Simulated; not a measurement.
Input of a run:

File input.yaml:

```yaml
crystal:
  lattice:
    - [4.5667, 0.0, 0.0]
    - [0.0, 4.5667, 0.0]
    - [0.0, 0.0, 4.5667]
  atoms:
    - { symbol: Cs, position: [0.0, 0.0, 0.0] }
    - { symbol: I, position: [0.5, 0.5, 0.5] }
hamiltonian:
  xc: pbe
  pseudopotentials: { kind: paw }
  dispersion: d4
kpoints:
  mp_grid: { grid: [6, 6, 6] }
scf:
  occupations: { method: fermi_dirac, width: 0.05 }
output:
  forces: true
  stress: true
relax:
  f_tol: 0.01
  max_steps: 40
  cell: { stress_tol: 0.05 }
```

Potentials or basis: built-in PAW.

Run with:

```console
$ dft run input.yaml --threads 2 --pin off --max-ram 5632MiB --backend cpu --events-out ev --progress --plain --runs-dir out
```

**Question.** What does it give for the space group after relaxing (to 0.05 Å)?

**Answer.** Pm-3m (No. 221).

**Question.** Estimate the band gap on the k mesh.

**Answer.** 3.88 eV.

**Question.** Estimate the relaxed volume.

**Answer.** 47.72 Å³/atom.

Final structure:
```yaml
crystal:
  lattice:
    - [4.56979, 0.00000, 0.00000]
    - [0.00000, 4.56979, 0.00000]
    - [0.00000, 0.00000, 4.56979]
  atoms:
    - { symbol: Cs, position: [0.00000, 0.00000, 0.00000] }
    - { symbol: I, position: [0.50000, 0.50000, 0.50000] }
```

Caveat: the plane-wave basis is chosen anew once the cell has moved, so the energies of steps on either side of that aren't comparable; spin-orbit coupling is left out, which moves the levels of the heavy elements. A hybrid or GW would open this gap; PBE tends to underestimate it.

Cost: the PBE+D4 cell relaxation behind this (2 atoms in its input) took 8.2 s (wall time) on 2 threads of Intel Xeon at 2.5 GHz (Skylake/Cascade Lake), with a peak memory of 0.4 GiB. The host was shared with other jobs. The program was a development build.
